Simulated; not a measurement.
## GdCu: the change of energy less free atoms and pressure with volume scale

Periodic Kohn-Sham DFT of a crystal at fixed atoms, scaled to volume_scale times the given cell; pressure positive in compression, energy less spherical unpolarised free atoms, largest_vzz the field gradient of largest size among the nuclei. The results are calculated, by an electronic-structure code.

The cell before it is scaled or strained (space group Pm-3m, No. 221):
```
cell vectors (Å)
   3.5020     0.0000     0.0000
   0.0000     3.5020     0.0000
   0.0000     0.0000     3.5020
atoms (fractions of the cell vectors)
Gd  0.50000  0.50000  0.50000
Cu  0.00000  0.00000  0.00000
```

Settings of every row: method all-electron LAPW; functional PBE; relativity scalar; k mesh 9x9x9; filling fermi-dirac; smearing width 0.05 eV; basis error target 0.25 meV/atom; nucleus gaussian.

Atom:
| element | start moment (bohr magneton) |
| --- | --- |
| Gd | 7 |
| Cu | 0 |

Limits: no spin-orbit coupling on heavy atoms; open f shell, the state may not be the lowest; with one magnetic atom in the cell only parallel moments are possible.

| row | volume scale | V (Å³/atom) | energy less free atoms (eV/atom) | pressure (GPa) |
| --- | --- | --- | --- | --- |
| 1 | 0.96 | 20.615 | -9.1415 | 3.452 |
| 2 | 0.98 | 21.045 | -9.1486 | 1.905 |
| 3 | 1 | 21.474 | -9.1518 | 0.51 |
| 4 | 1.02 | 21.904 | ? | ? |
| 5 | 1.04 | 22.333 | -9.1479 | -1.88 |

Cell moment is 7.07 bohr magneton in every row.

Question: what energy less free atoms and pressure should row 4 give?

Worked fit of energy less free atoms. Take u = (V_r/V)^(2/3) − 1 with V_r = 21.26 Å³ an atom, which is twice the finite (Eulerian) strain; such expansions in the strain, on which the Birch-Murnaghan equation of state is built, carry the rest volume and the bulk modulus. The shown rows have u = 0.02075, 0.0068, -0.00665, -0.03229. Least squares give energy less free atoms = −9.15067 + 0.2355 × u + 9.949 × u² eV/atom; a straight line predicts inner rows, each left out in turn, worse (root mean square 0.0044 against 1.4e-05 eV/atom). All shown rows lie on it to the printed digit. The withheld row has u = -0.0197, so the fit gives −9.15067 + 0.2355 × (-0.0197) + 9.949 × (-0.0197)² = -9.1514 eV/atom.

The calculation gave -9.1515 eV/atom. The fit lies 0.0001 eV/atom (0.97 % of the column's range) above it, one unit of the last digit.

Worked fit of pressure. Take u = (V_r/V)^(2/3) − 1 with V_r = 21.26 Å³ an atom, which is twice the finite (Eulerian) strain; such expansions in the strain, on which the Birch-Murnaghan equation of state is built, carry the rest volume and the bulk modulus. The shown rows have u = 0.02075, 0.0068, -0.00665, -0.03229. Least squares give pressure = 1.1876 + 103.608 × u + 266.43 × u² GPa; a straight line predicts inner rows, each left out in turn, worse (root mean square 0.12 against 0.0011 GPa). The rows lie off it by 0.000, 0.001, 0.000, 0.000. The withheld row has u = -0.0197, so the fit gives 1.1876 + 103.608 × (-0.0197) + 266.43 × (-0.0197)² = -0.750 GPa.

The calculation gave -0.747 GPa. The fit lies 0.003 GPa (0.056 % of the column's range) below it; its largest miss of a shown row is 0.001 GPa.

Cost: 5 timed runs behind this (inputs of 2 atoms) needed 41 to 56 s of wall time each (median 46 s), on one thread (processor not recorded). The program was a development build.
